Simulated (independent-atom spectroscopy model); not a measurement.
## Microprobe k-ratios of NaCO₂

Material: NaCO₂, density 2.333 g/cm³ (from a cell in the Crystallography Open Database). Simulated microprobe data: single-scattering Monte Carlo (8000 tracks, Dirac elastic cross sections, Joy-Luo stopping), k-ratios against notional pure-element standards, absorption on the way out, no fluorescence or Coster-Kronig feeding. H to Be give no line. Absorption of lines under 1 keV comes from tables that are poor there, so their k-ratios are uncertain by tens of per cent; lines near an edge of the matrix are ill-defined too.

Input settings:

```yaml
task: "epma"
elements: ["Na", "C", "O"]
counts: [1, 1, 2]
density: 2.333   # g/cm^3
beam_energy: 20.0   # keV
take_off_angle: 40   # deg
```

Beam 20 keV at normal incidence, take-off angle 40°.

```
 line  mass share (%)  k-ratio  k / mass fraction  escaping fraction  mean depth (nm)
Na Kα            34.3    0.144               0.42               0.33             1500
 C Kα            17.9   0.0568               0.32               0.08             1600
 O Kα            47.8    0.201               0.42               0.21             1500
```

Run: 0.68 s of CPU time on 1 thread of Intel(R) Xeon(R) Processor @ 2.60GHz (shared host), peak memory 0.87 GiB. The time includes the standards where they had not yet been cached.
